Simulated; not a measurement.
## LiHg across functionals

```
Li Hg
1.0
     3.28700    0.00000    0.00000
     0.00000    3.28700    0.00000
     0.00000    0.00000    3.28700
Li Hg
1 1
Direct
  0.00000 0.00000 0.00000
  0.50000 0.50000 0.50000
```

Atom numbers follow the list: Li1, Hg2.

The cell is COD entry 9008816, as deposited and not checked against the literature; nothing was relaxed.

No spin–orbit coupling, which matters for the heavy atoms here.

One fixed cell is solved with several functionals by full-potential LAPW, scalar-relativistically. A positive pressure means that the functional wants a larger cell.

The runs use a Γ-centred 12×12×12 k mesh, Fermi–Dirac smearing of 0.05 eV, basis error target 0.25 meV/atom, no spin polarisation.

| setting | P (GPa) | lowest level at Γ above −25 eV, from the valence-band top or, without a gap, the Fermi level (eV) |
| --- | --- | --- |
| PBE | 1.67 | -8.26 |
| LDA | ? | -8.28 |
| PBEsol | -1.02 | -8.27 |
| r²SCAN | ? | -8.73 |

Problem. Fill in "P (GPa)" for the row "r²SCAN".

Solution. 0.28.

Problem. What belongs in the row "LDA", column "P (GPa)"?

Solution. -3.28.

Run times: 4 timed runs behind this (inputs of 2 atoms) took 14 to 22 s of wall time each, on one thread of AMD EPYC 9R14 (Zen 4) or Arm Neoverse V1. Launch command: `dft run input.yaml --threads 1 --pin off --max-ram 2048MiB --backend cpu --events-out ev --progress --plain --runs-dir out`. The hosts were shared, so the times are rough. The program was a development build.
